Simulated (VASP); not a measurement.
A run of VASP 6.6.1:

Contents of INCAR:

```
ALGO = Normal
EDIFF = 1E-7
EDIFFG = -0.005
ENCUT = 600
GGA = PE
IBRION = 2
ISIF = 3
ISMEAR = 1
KPAR = 4
LASPH = T
LCHARG = F
LREAL = F
LWAVE = F
NELM = 80
NSW = 90
PREC = Accurate
SIGMA = 0.1
```

File KPOINTS:

```
k-points
0
Gamma
  15 15 2
```

Contents of POSCAR:

```
Ti3AlC2                                 
1.0
    3.0795404208      0.0000000000      0.0000000000
   -1.5397702104      2.6669602363     -0.0000000000
   -0.0000000000     -0.0000000000     18.6515727818
  Ti              Al              C             
     6     2     4
Direct
     1.0000000000000000    0.0000000000000000    0.0000000000000000
     1.0000000000000000    0.0000000000000000    0.5000000000000000
     0.3333333332999970    0.6666666667000030    0.1269589232057721
     0.6666666667000030    0.3333333332999970    0.6269589232057722
     0.3333333332999970    0.6666666667000030    0.3730410767942279
     0.6666666667000030    0.3333333332999970    0.8730410767942278
     0.0000000000000000    0.0000000000000000    0.2500000000000000
     0.0000000000000000    0.0000000000000000    0.7500000000000000
     0.3333333332999970    0.6666666667000030    0.5693708999205020
     0.6666666667000030    0.3333333332999970    0.0693708999205020
     0.3333333332999970    0.6666666667000030    0.9306291000794980
     0.6666666667000030    0.3333333332999970    0.4306291000794980
```

Potentials or basis: VASP PAW PBE potentials, release 64 (Ti_sv, Al, C).

Command:

```sh
$ cat potpaw_PBE.64/Ti_sv/POTCAR potpaw_PBE.64/Al/POTCAR potpaw_PBE.64/C/POTCAR > POTCAR
$ mpirun -np 4 vasp_std > vasp.out
```

Hardware: 4 MPI ranks on Intel(R) Xeon(R) Platinum 8488C (Sapphire Rapids), on a shared host.

Q: How long does it take, and how much memory?

A: Wall time 3.8 min on 4 MPI ranks on Intel(R) Xeon(R) Platinum 8488C (Sapphire Rapids) (shared host), peak memory 0.64 GiB a rank. Counts: scf iterations 20, k points 54, ion steps 1.
